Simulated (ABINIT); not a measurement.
CdS (Hawleyite) in ABINIT: the effect of target pressure

The system is CdS (Hawleyite).

```xyz
2
Lattice="0.0000 2.9165 2.9165 2.9165 0.0000 2.9165 2.9165 2.9165 0.0000" Properties=species:S:1:pos:R:3 pbc="T T T"
Cd    0.0000    0.0000    0.0000
S     4.3748    4.3748    4.3748
```

Alike in all runs:

```yaml
Program: ABINIT 10.8.3 (patched build)
Task: relaxation of cell and atoms
Functional: PBE
Potentials_or_basis: JTH PAW PBE v2.0
Cutoff: 599 eV
k_mesh: 8 × 8 × 8
Occupations: fermi-dirac, width 0.05 eV
Spin: no spin polarisation
```

Each run relaxes the cell or the atoms first.

| target pressure | relaxed volume (Å³/atom) | gap on the mesh (eV) |
| --- | --- | --- |
| 0 GPa | 26.04 | 1.02 |
| 5 GPa | 24.09 | 1.19 |
| 10 GPa | 22.73 | 1.30 |
| 20 GPa | 20.82 | 1.46 |
| 30 GPa | ? | ? |

Q: What does the run with target pressure 30 GPa give?

A: Relaxed volume 19.50 Å³/atom; gap on the mesh 1.56 eV.

Worked out: In Murnaghan's law V^(-B') rises as a straight line in P. The other rows fit best with B' = 4.0, V0 = 26.03 Å³/atom and B0 = 55 GPa, which gives 19.52 Å³/atom at 30 GPa, against the run's 19.50. A parabola through the other rows of the gap on the mesh, of slope -0.0044 eV per GPa there, extrapolates to 1.48 eV, against the run's 1.56.

Caveats: the volume moved by over 15 % (some runs); the atomic spheres overlap (some runs).

Cost: 5 timed runs behind this (PBE cell relaxation; inputs of 2 atoms) took 97 s to 2.4 min of wall time each (median 1.8 min), on one thread of Arm Neoverse V2. Launch command: `abinit run.abi > log 2>&1`. The hosts were shared with other jobs.
